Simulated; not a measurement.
CsAu: how the free axis answers a strain

CsAu, Pm-3m, a = 4.275 Å. The structure is a COD entry; whether it is the stable form wasn't checked. The program: r2SCAN, PAW, 500 eV, Γ-centred 6×6×6 mesh on 2 atoms, Gaussian smearing 0.02 eV; no spin polarisation. Series: biaxial strain in the a-b plane, c and atoms relaxed; x is the strain in per cent. y is the change of c in per cent of 4.275 Å.

| x (%) | y (%) |
| --- | --- |
| -3.0 | ? |
| -2.0 | 1.83 |
| -1.0 | 0.91 |
| 0.0 | 0.00 |
| 1.0 | -0.84 |
| 2.0 | -1.64 |
| 3.0 | -2.39 |

Question: Fit y = c1 x + c2 x² to the other rows, say what c1 measures, and predict the missing y.

Answer: Least squares on the rows shown. y = −0.8692 x + 0.02424 x². With no stress along c, c1 = −2C12/C11 = -0.869. At x = -3.0 the fit asked for gives 2.83 %. The run gave 2.77 %, so the fit is 0.06 % too high, 1.2 % of the span of the series, against an rms of 0.008 % on the fitted rows. The row lies outside the fitted range. With a term in x³ added, a fit to the same known rows predicts 2.82 %, no real gain.

Spin–orbit coupling is left out, which can shift energies with elements as heavy as these.

Timing: 14 of the runs behind this (inputs of 2 atoms) took 4.2 to 18 s of wall time each (median 10 s), on one thread of Intel Xeon Platinum 8488C (Sapphire Rapids). For example: r2SCAN single point, 4.2 s; r2SCAN cell relaxation (6 runs), 17 to 18 s each. This isn't a like-for-like benchmark. The hosts were shared with other jobs. The program was a development build.
